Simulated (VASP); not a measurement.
A run of VASP 6.6.1 is set up as follows.

Contents of INCAR:

```
ALGO = Normal ; EDIFF = 1E-7
ENCUT = 520 ; GGA = PS
ISIF = 2 ; ISMEAR = -1
LASPH = True ; LCHARG = True
LELF = True ; LREAL = False
LVHAR = True ; LWAVE = False
NBANDS = 34 ; NELM = 100
PREC = Accurate ; SIGMA = 0.05
```

KPOINTS

```
k-points
0
Gamma
  4 4 4
```

File POSCAR:

```
Sc3InN
1.0
    4.4482000000      0.0000000000      0.0000000000
    0.0000000000      4.4482000000      0.0000000000
    0.0000000000      0.0000000000      4.4482000000
Sc In N
3 1 1
Direct
    0.5013321497      0.5013321497      0.0000000000
    0.0013752711      0.5014549630      0.5000000000
    0.5014549630      0.0013752711      0.5000000000
    0.0014739267      0.0014739267      0.0000000000
    0.5011036894      0.5011036894      0.5000000000
```

Potentials or basis: VASP PAW PBE potentials, release 64 (Sc_sv, In_d, N).

Launch:

```bash
$ cat potpaw_PBE.64/Sc_sv/POTCAR potpaw_PBE.64/In_d/POTCAR potpaw_PBE.64/N/POTCAR > POTCAR
$ mpirun -np 1 vasp_std > vasp.out
```

Task: Predict the pressure.

Result: -2.0 GPa.

Task: What does it give for the largest force?

Result: 0.018 eV/Å.

Task: What does it give for the band gap on the k mesh?

Result: None (metal or under the smearing width).

Forces on the atoms (eV/Å):
```
Sc   0.001  0.001  0.000
Sc  -0.006 -0.004  0.000
Sc  -0.004 -0.006  0.000
In  -0.004 -0.004  0.000
N    0.013  0.013  0.000
```

Caveat: the PAW data sets were made with another functional, which shifts forces and pressure a little.

The PBEsol single point behind this (5 atoms in its input) took 66 s of wall time on one MPI rank of Intel Xeon Platinum 8259CL (Skylake/Cascade Lake). The host was shared, so the time is rough.
